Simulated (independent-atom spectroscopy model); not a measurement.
GdTlTe₂: neutron scattering length density

Material: GdTlTe₂, density 7.21 g/cm³ (from a DFT-relaxed cell). Calculated from tabulated bound coherent scattering lengths (real part) and cross sections, with absorption scaled as 1/v; nuclear scattering only. The compound holds a resonant absorber, so the scattering length and the 1/v rule are uncertain.

Input settings:

```yaml
task: "neutron"
elements: ["Gd", "Tl", "Te"]
counts: [1, 1, 2]
density: 7.21   # g/cm^3
wavelength: 1.798   # A
hydrogen: "none present"
```

Wavelength 1.798 Å.

```
Scattering length density                                : 2.09 × 10⁻⁶ Å⁻²
Absorption coefficient                                   : 350 cm⁻¹
Incoherent coefficient                                   : 1.07 cm⁻¹
N × coherent cross section (no crystal structure)        : 0.334 cm⁻¹
1/e length, absorption and incoherent                    : 0.0285 mm
X-ray scattering length density at Cu Kα (rₑNΣf₁, Henke) : 46.8 × 10⁻⁶ Å⁻²
```
